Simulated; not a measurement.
This is a single-point calculation with the program on ZnSnN2 (Pna2_1) from a database of computed structures; the level of theory is HSE06. Cell and atoms come from a relaxation with r2SCAN.

Input file:
```yaml
crystal:
  lattice:
    - [5.8472825084, 0.0, 0.0]
    - [0.0, 6.7332688202, 0.0]
    - [0.0, 0.0, 5.4732008354]
  atoms:
    - { symbol: Zn, position: [0.5826773045, 0.8750049854, 0.9988348059] }
    - { symbol: Zn, position: [0.4173226955, 0.1249950146, 0.4988348059] }
    - { symbol: Zn, position: [0.9173226955, 0.3750049854, 0.4988348059] }
    - { symbol: Zn, position: [0.0826773045, 0.6249950146, 0.9988348059] }
    - { symbol: Sn, position: [0.588154518, 0.3750909812, 0.9991983549] }
    - { symbol: Sn, position: [0.411845482, 0.6249090188, 0.4991983549] }
    - { symbol: Sn, position: [0.911845482, 0.8750909812, 0.4991983549] }
    - { symbol: Sn, position: [0.088154518, 0.1249090188, 0.9991983549] }
    - { symbol: "N", position: [0.5824244487, 0.3743797041, 0.3782887031] }
    - { symbol: "N", position: [0.4175755513, 0.6256202959, 0.8782887031] }
    - { symbol: "N", position: [0.9175755513, 0.8743797041, 0.8782887031] }
    - { symbol: "N", position: [0.0824244487, 0.1256202959, 0.3782887031] }
    - { symbol: "N", position: [0.5798706858, 0.8757120493, 0.373679146] }
    - { symbol: "N", position: [0.4201293142, 0.1242879507, 0.873679146] }
    - { symbol: "N", position: [0.9201293142, 0.3757120493, 0.873679146] }
    - { symbol: "N", position: [0.0798706858, 0.6242879507, 0.373679146] }
kpoints:
  mp_grid: { grid: [4, 2, 4] }
  band_path:
    path:
      - [0.0, 0.0, 0.0]
      - [0.5, 0.0, 0.0]
      - [0.5, 0.5, 0.0]
      - [0.0, 0.5, 0.0]
      - [0.0, 0.0, 0.5]
      - [0.5, 0.0, 0.5]
      - [0.5, 0.5, 0.5]
      - [0.0, 0.5, 0.5]
    npoints: 1
hamiltonian:
  xc: hse06
scf:
  occupations: { method: fixed }
  n_extra_bands: 8
output:
  forces: true
  stress: true
  eigenvalues: true
```

Task: What wall time did it need on 1 × NVIDIA H100 80GB HBM3 with 2 threads of AMD EPYC 7R13 Processor (Zen 3), on a shared host, load about 1.6 per core, and what peak of host memory did it reach?

Result: About 100 s, with a peak of 3.9 GiB.

The log, with set-up remarks and timings taken out:
```
Functional definition: HSE06
Crystal: 16 atoms, lattice volume = 215.487 Å³
Basis set: ecut = 420 eV, 4223 PW (Γ)
Bands: 80, of which v1, the nominal top of the filled ones, is band 72 counted from 1 (71 counted from 0)
Symmetry: 4 space group operations
Space group: Pna21 (ITA 33)
k-points: 18 of 32 (time reversal used)
Exchange kernel: α = 0.2500, screened, ω = 0.2079 Å⁻¹, Wigner–Seitz truncation, v(0) = 1033.8498 eV·Å³, q-mesh 4×2×4
preconditioner: auto → none  [insulator: Δε(μ)=1.341 eV  ℏωp=30.4 eV]
hybrid outer 1: dexx = +9.288e-2 eV, tail = 3.63e-4 eV
hybrid outer 2: dexx = +5.879e-6 eV, tail = 1.38e-7 eV, Δε = 3.66e-3 eV, ΔF = 6.35e-3 eV/Å
hybrid outer 3: dexx = +5.994e-9 eV, tail = 1.80e-9 eV, Δε = 1.06e-4 eV, ΔF = 4.86e-5 eV/Å
hybrid SCF converged: 3 outer / 17 inner (+6 warm-up)
Free energy (F): -40459.535735 eV
Fermi energy:    8.995620 eV
--- Per-component energies (eV) ---
  E_band       = -272.113303
  E_kinetic    = 2313.204408
  E_local      = -11343.083874
  E_nonlocal   = 2715.026135
  E_hartree    = 5390.185846
  E_xc         = -2015.956520
  E_vxc        = -952.860997
  E_exx        = -421.576359
  E_paw        = -25054.375838
  E_vpaw       = -2941.615824
  E_ewald      = -12046.379800
  E_core_change = 3.420986
--- Forces (eV/Å), atoms counted from 1 ---
  atom   1  Zn      0.01237    -0.00389    -0.01177
  atom   2  Zn    -0.01237      0.00389    -0.01177
  atom   3  Zn    -0.01237    -0.00389    -0.01177
  atom   4  Zn      0.01237      0.00389    -0.01177
  atom   5  Sn    -0.01442    -0.00108    -0.01759
  atom   6  Sn      0.01442      0.00108    -0.01759
  atom   7  Sn      0.01442    -0.00108    -0.01759
  atom   8  Sn    -0.01442      0.00108    -0.01759
  atom   9  N     -0.11360      0.22249    -0.15644
  atom  10  N       0.11360    -0.22249    -0.15644
  atom  11  N       0.11360      0.22249    -0.15644
  atom  12  N     -0.11360    -0.22249    -0.15644
  atom  13  N       0.12380    -0.22676      0.18579
  atom  14  N     -0.12380      0.22676      0.18579
  atom  15  N     -0.12380    -0.22676      0.18579
  atom  16  N       0.12380      0.22676      0.18579
--- Stress (GPa, compression-positive) ---
       -0.670744       0.000000       0.000000
        0.000000      -0.240468       0.000000
        0.000000       0.000000      -0.839421
  P = ⅓ Tr σ = -0.5835 GPa (-5.835 kbar)
--- Band table (eV; the first three rows and the last of 18) ---
  k-point 0: bands = […, 8.0155, 8.0271, 8.0919, 8.9465, 8.9725, 8.9956, 10.3521, 13.1712, 14.1356, 14.5581, …]
  k-point 1: bands = […, 7.7172, 7.8069, 8.1683, 8.1936, 8.8229, 8.8414, 11.6473, 13.1657, 13.4137, 14.5028, …]
  k-point 2: bands = […, 7.6602, 7.6602, 8.4733, 8.4733, 8.4915, 8.4915, 12.8578, 12.8578, 13.6568, 13.6568, …]
  k-point 17: bands = […, 7.3048, 7.3048, 7.5216, 7.5216, 7.6973, 7.6973, 14.0476, 14.0476, 14.0493, 14.0493, …]
```

The rows of the band table are 0: (0, 0, 0) = Γ, 1: (0, 0, 1/4), 2: (0, 0, -1/2) = Z, 17: (-1/2, -1/2, -1/2) = R.

bands.tsv, columns around the gap (it counts bands from 0):
```tsv
# k_distance	band_67	band_68	band_69	band_70	band_71	band_72	band_73	band_74	band_75
# fermi_ev = 8.995620
# [0, 0, 0] at k_distance = 0.000000
# [0.5, 0, 0] at k_distance = 0.537274
# [0.5, 0.5, 0] at k_distance = 1.003852
# [0, 0.5, 0] at k_distance = 1.541126
# [0, 0, 0.5] at k_distance = 2.280832
# [0.5, 0, 0.5] at k_distance = 2.818106
# [0.5, 0.5, 0.5] at k_distance = 3.284684
# [0, 0.5, 0.5] at k_distance = 3.821958
# levels_relative_to = fermi_ev
0.000	-0.969	-0.904	-0.049	-0.023	0.000	1.356	4.176	5.140	5.563
0.537	-1.055	-0.669	-0.669	-0.440	-0.440	3.815	3.815	5.235	5.235
1.004	-1.276	-0.955	-0.955	-0.935	-0.935	4.492	4.492	5.113	5.113
1.541	-1.626	-0.623	-0.623	-0.448	-0.448	3.533	3.533	5.846	5.846
2.281	-1.335	-0.522	-0.522	-0.504	-0.504	3.862	3.862	4.661	4.661
2.818	-1.610	-1.115	-1.115	-1.115	-1.115	4.452	4.452	4.452	4.452
3.285	-1.691	-1.474	-1.474	-1.298	-1.298	5.052	5.052	5.054	5.054
3.822	-1.436	-1.154	-1.154	-1.043	-1.043	4.698	4.698	5.499	5.499
```
In order the rows are Γ, X, S, Y, Z, U, R, T.

HSE06 gives a direct gap of 1.36 eV at Γ. The gap is the least over the mesh and the extra points. With the atoms held, the mean pressure is -0.6 GPa (compression positive). The stress of a hybrid is loosely converged here. The largest force is 0.32 eV/Å.

Spin-unpolarised throughout; all numbers are computed.

Spin-orbit coupling is left out, which matters wherever the heavy atoms make up the band edges.

The meshes of the hybrids are coarse, so their gaps aren't converged to the digits shown.
